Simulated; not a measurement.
Crystal: SiO2.

```
Si O
1.0
     4.91497    0.00000    0.00000
    -2.45748    4.25649    0.00000
     0.00000    0.00000    5.43130
Si O
3 6
Direct
  0.46891 0.00000 0.33333
  0.00000 0.46891 0.66667
  0.53109 0.53109 0.00000
  0.85583 0.58661 0.88178
  0.73078 0.14417 0.54844
  0.41339 0.26922 0.21511
  0.14417 0.73078 0.45156
  0.58661 0.85583 0.11822
  0.26922 0.41339 0.78489
```

The cell comes from a database or a generator and needn't be the stable form of this composition.

Base run:

* Program: an electronic-structure code
* Functional: PBE
* Potentials or basis: built-in PAW
* Cutoff: 250 eV
* Density cutoff: 1000 eV
* k mesh: 6 × 6 × 5
* Occupations: fermi-dirac, width 0.05 eV
* Spin: no spin polarisation

Its results: band gap on the k mesh 5.74 eV, indirect (least direct gap 6.04 eV); pressure 8.2 GPa; largest force 0.517 eV/Å.

The run is repeated on the same cell with these changes: cutoff from 250 eV to 420 eV (not typed: the program's choice for these potentials); k mesh from 6 × 6 × 5 to 3 × 3 × 2. What comes out?

Band gap on the k mesh 5.95 eV, indirect (least direct gap 6.25 eV); pressure 5.5 GPa; largest force 0.284 eV/Å.

Caveats: some runs use coarse meshes; odd divisions of the mesh miss points on the zone boundary, where band edges often lie, so the gap on the mesh can be too wide; the pressure holds a Pulay correction of +72.3 GPa for the finite cutoff (some runs); the cutoff lies under the one recommended for these potentials (some runs).

A k mesh can miss the band edges.

Timing: of two timed runs behind this (PBE single point; inputs of 9 atoms), the shorter took 0.75 s of wall time and the longer 1.4 s, on 4 threads of Arm Neoverse V1. Launch command: `dft run input.yaml --threads 4 --pin off --max-ram 11264MiB --backend cpu --events-out ev --progress --plain --runs-dir out`. The hosts were shared, so the times are rough. The program was a development build.
